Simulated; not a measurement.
## Computed properties of AgBr (Fm-3m)

All numbers come from a PAW code. The values are computed, non-magnetic, and not measurements.

Structure: AgBr (Fm-3m) from a database of computed structures, at its r2SCAN minimum. Space group Fm-3m (No. 225), cubic; conventional cell a = 5.786 Å, 24.21 Å³ an atom. Ag is surrounded by 6 Br at 2.89 Å; Br is surrounded by 6 Ag at 2.89 Å. The runs used a cell of 4 atoms, 2 times the primitive one, so meshes, points and the kind of gap refer to a folded zone.

```cif
data_structure
_symmetry_space_group_name_H-M 'Fm-3m'
_symmetry_Int_Tables_number 225
_cell_length_a 5.7860
_cell_length_b 5.7860
_cell_length_c 5.7860
_cell_angle_alpha 90.000
_cell_angle_beta 90.000
_cell_angle_gamma 90.000
_cell_volume 193.70
loop_
_atom_site_label
_atom_site_type_symbol
_atom_site_symmetry_multiplicity
_atom_site_Wyckoff_symbol
_atom_site_fract_x
_atom_site_fract_y
_atom_site_fract_z
_atom_site_occupancy
Ag1 Ag 4 b 0.00000 0.50000 0.00000 1
Br1 Br 4 a 0.00000 0.50000 0.50000 1
```

On this one geometry the levels give:
```json
{"level": "LDA", "k mesh": "6×6×4", "gap (eV)": "0.38", "kind": "indirect", "edges": "N → Γ", "least direct gap (eV)": "2.23", "rough cost": "20 core-seconds"}
{"level": "PBE", "k mesh": "6×6×4", "gap (eV)": "0.68", "kind": "indirect", "edges": "N → Γ", "least direct gap (eV)": "2.53", "rough cost": "40 core-seconds"}
{"level": "PBE+SOC", "k mesh": "6×6×4", "gap (eV)": "0.59", "kind": "indirect", "edges": "N → Γ", "least direct gap (eV)": "2.35", "rough cost": "2.6 core-minutes"}
{"level": "r2SCAN", "k mesh": "6×6×4", "gap (eV)": "1.29", "kind": "indirect", "edges": "N → Γ", "least direct gap (eV)": "3.20", "rough cost": "50 core-seconds"}
{"level": "r2SCANh", "k mesh": "4×4×4", "gap (eV)": "2.01", "kind": "indirect", "edges": "N → Γ", "least direct gap (eV)": "3.86", "rough cost": "16 core-minutes"}
{"level": "HSE06", "k mesh": "4×4×4", "gap (eV)": "2.03", "kind": "indirect", "edges": "N → Γ", "least direct gap (eV)": "3.77", "rough cost": "8 core-minutes"}
{"level": "DDH-PBE0", "k mesh": "4×4×4", "gap (eV)": "2.00", "kind": "indirect", "edges": "N → Γ", "least direct gap (eV)": "3.78", "rough cost": "11 core-minutes"}
{"level": "PBE0", "k mesh": "4×4×4", "gap (eV)": "2.69", "kind": "indirect", "edges": "N → Γ", "least direct gap (eV)": "4.44", "rough cost": "8 core-minutes"}
{"level": "Hartree-Fock", "k mesh": "4×4×4", "gap (eV)": "9.52", "kind": "indirect", "edges": "N → Γ", "least direct gap (eV)": "11.04", "rough cost": "10 core-minutes"}
```
PBE, PBE+SOC: smearing of 0.02 eV; the others have fixed occupations.
Wave cutoffs: 420 eV, 500 eV (r2SCAN, r2SCANh).
Costs come from shared machines and give only the order; PBE's includes the band path. The runs had 2 threads of Arm Neoverse N1, with other jobs on the host.

The HSE06 gap is indirect, 2.03 eV (N to Γ), below the direct gap of 3.77 eV at Γ. Spin-orbit coupling changes the PBE gap by -0.08 eV, to 0.59 eV.

r2SCAN covers 45 % of the step from PBE to HSE06, while HSE06 needs about 10 times r2SCAN's cost (on a coarser mesh). Spin-orbit coupling moves the least or the direct gap by up to 0.18 eV, so it has to be included where a tenth of an eV counts. Among these functionals the gap stays indirect.

PBE (ground state on 6×6×4): The clamped-ion dielectric constant comes out as 6.03 along x and y, 6.04 along z. Born charges, averaged over directions: Ag +1.53, Br -1.53 e.

Only the levels marked +SOC include spin-orbit coupling.

The meshes of the hybrids are coarse, so their gaps aren't converged to the digits shown.
